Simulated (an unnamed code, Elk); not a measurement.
# TiPt: near-edge spectrum at the Ti L2,3 edge

```
CELL_PARAMETERS angstrom
3.19200 0.00000 0.00000
0.00000 3.19200 0.00000
0.00000 0.00000 3.19200
ATOMIC_POSITIONS crystal
Ti 0.50000 0.50000 0.50000
Pt 0.00000 0.00000 0.00000
```

Atoms are numbered in the order listed.

The conventional cell has a = 3.192 Å, b = 3.192 Å, c = 3.192 Å, α = 90.00°, β = 90.00°, γ = 90.00°. Ti (atom 1) has 8 Pt at 2.76 Å as nearest neighbours. Pt (atom 2) has 8 Ti at 2.76 Å as nearest neighbours.

The cell is COD entry 1523470, as deposited and not checked against the literature; nothing was relaxed.

These are results of DFT, PBE, all-electron APW+lo, Dirac cores, scalar-relativistic bands with second-variational spin-orbit coupling in Elk 11.2.3 with local patches, not measurements.

The runs use a Γ-centred 9×9×9 k mesh, Fermi–Dirac smearing of 0.272 eV, R·Kmax = 8 on the mean sphere radius, lmax = 10, no spin polarisation; the unnamed code's LAPW agrees with Elk's plain run of this crystal in finding no gap (where the two part, Elk's levels and gaps are left out); Elk's second-variational spin–orbit coupling lacks p1/2 local orbitals, so p splittings of heavy atoms come out low, by 10 to 20 %.

The Ti 2p shell is put among the bands by a local orbital, and Im ε is summed over dipole transitions between independent particles: no core hole and no many-body shifts, Lorentzian width 0.27 eV, then smoothed by a Gaussian of σ = 0.45 eV. The mean is that of the xx, yy and zz components. Energies count from the threshold (the core level to the lowest empty state), 437 eV on the Kohn–Sham scale; measured edges lie higher. Transitions from the deeper spin–orbit partner start 5.7 eV higher, and overlap the range shown. Heights depend on the basis, and the smearing of the occupations adds weight just under the threshold. Peak positions grow less certain, by 1 to 2 eV, past some 12 eV over an onset, and fine ripples come from the finite k mesh.

Intensity scaled to 100 at the maximum of the mean:

```json
{"E − threshold (eV)": "-1.5", "mean": "6"}
{"E − threshold (eV)": "-0.9", "mean": "12"}
{"E − threshold (eV)": "-0.4", "mean": "29"}
{"E − threshold (eV)": "0.2", "mean": "62"}
{"E − threshold (eV)": "0.7", "mean": "89"}
{"E − threshold (eV)": "1.3", "mean": "96"}
{"E − threshold (eV)": "1.8", "mean": "100"}
{"E − threshold (eV)": "2.4", "mean": "87"}
{"E − threshold (eV)": "2.9", "mean": "59"}
{"E − threshold (eV)": "3.5", "mean": "41"}
{"E − threshold (eV)": "4.0", "mean": "32"}
{"E − threshold (eV)": "4.6", "mean": "27"}
{"E − threshold (eV)": "5.1", "mean": "27"}
{"E − threshold (eV)": "5.7", "mean": "38"}
{"E − threshold (eV)": "6.2", "mean": "54"}
{"E − threshold (eV)": "6.8", "mean": "64"}
{"E − threshold (eV)": "7.3", "mean": "65"}
{"E − threshold (eV)": "7.9", "mean": "61"}
{"E − threshold (eV)": "8.4", "mean": "47"}
{"E − threshold (eV)": "9.0", "mean": "35"}
{"E − threshold (eV)": "9.5", "mean": "28"}
{"E − threshold (eV)": "10.1", "mean": "24"}
{"E − threshold (eV)": "10.6", "mean": "21"}
{"E − threshold (eV)": "11.2", "mean": "19"}
{"E − threshold (eV)": "11.7", "mean": "19"}
{"E − threshold (eV)": "12.3", "mean": "20"}
{"E − threshold (eV)": "12.8", "mean": "19"}
{"E − threshold (eV)": "13.4", "mean": "19"}
{"E − threshold (eV)": "13.9", "mean": "20"}
{"E − threshold (eV)": "14.5", "mean": "20"}
{"E − threshold (eV)": "15.0", "mean": "19"}
{"E − threshold (eV)": "15.6", "mean": "17"}
{"E − threshold (eV)": "16.1", "mean": "16"}
{"E − threshold (eV)": "16.7", "mean": "14"}
{"E − threshold (eV)": "17.2", "mean": "13"}
{"E − threshold (eV)": "17.8", "mean": "12"}
```

Question: List the distinct peaks of the mean spectrum (prominence of 5 units or more within this range), on the full energy grid.

Answer: 1.8 eV (100), 7.3 eV (65).

Wall time with 2 atoms in the input: unnamed code, 18 s, on one thread (processor not recorded). The unnamed code was a development build.
